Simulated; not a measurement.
# CaWO4 — O-17 NMR of the central transition

Cell: an entry of the Crystallography Open Database (COD) (listed for 2.0 GPa), taken as it stands.

Space group I4_1/a:1 (No. 88); a = 5.1936, c = 11.2550 Å.

```
site  Wyckoff  site symmetry       x       y       z
  Ca       4a           -4..  0.0000  0.5000  0.2500
   W       4b           -4..  0.5000  0.0000  0.2500
   O      16f              1  0.6523  0.7545  0.3429
```

One atom of each set is listed; the run and its k-mesh use a cell of 12 atoms with edges of 6.72, 6.72, 6.72 Å.

Level of theory: DFT, PBE, plane waves and PAW, scalar-relativistic, 420 eV cutoff, Γ-centred 6×6×6 k-points, Fermi–Dirac smearing 0.02 eV.

O-17 has I = 5/2 and Q = -25.58 mb (Pyykkö 2018); at 18.8 T its Larmor frequency is ν₀ = 108.6 MHz. Only the quadrupole interaction is simulated: positions count from each site's isotropic chemical shift, and J coupling is left out, as are shift anisotropy and dipolar coupling, which fast spinning averages.

Simulated pattern of one O site (fast magic-angle spinning, Gaussian broadening 0.01 kHz):

| offset (kHz) | height |
| --- | --- |
| -0.4083 | 0 |
| -0.3950 | 1 |
| -0.3817 | 8 |
| -0.3684 | 9 |
| -0.3551 | 9 |
| -0.3419 | 9 |
| -0.3286 | 10 |
| -0.3153 | 10 |
| -0.3020 | 12 |
| -0.2887 | 30 |
| -0.2754 | 36 |
| -0.2621 | 40 |
| -0.2488 | 44 |
| -0.2355 | 53 |
| -0.2222 | 86 |
| -0.2089 | 100 |
| -0.1956 | 76 |
| -0.1823 | 69 |
| -0.1690 | 67 |
| -0.1557 | 67 |
| -0.1424 | 70 |
| -0.1291 | 76 |
| -0.1158 | 94 |
| -0.1025 | 100 |
| -0.0892 | 75 |
| -0.0760 | 64 |
| -0.0627 | 58 |
| -0.0494 | 53 |
| -0.0361 | 49 |
| -0.0228 | 35 |
| -0.0095 | 2 |
| 0.0038 | 0 |

Question: Which |C_Q| and η does the pattern imply?

Answer: The pattern spans 0.371 kHz before broadening and its centre of gravity is at -0.160 kHz, which fixes P_Q; the places of the horns and steps fix η. That gives P_Q = 1.70 MHz, |C_Q| = 1.66 MHz and η = 0.41. The sign of C_Q can't be read from the pattern.

At O V_zz points along its shortest bond, to W (within 3°).

The largest force is 1.5 eV/Å, so the atoms aren't at the calculated equilibrium and relaxing them would move these values. Without spin–orbit coupling the gradients at and beside W can be off by some per cent, at some sites by more.

Hardware: 1 thread of Arm Neoverse V2 (aarch64; 8 cores open to the job, memory cap 2.5 GiB, no GPU), a shared host with a load of 0.3 a core. Wall time 23 s, CPU time 23 s, peak memory 0.6 GiB.
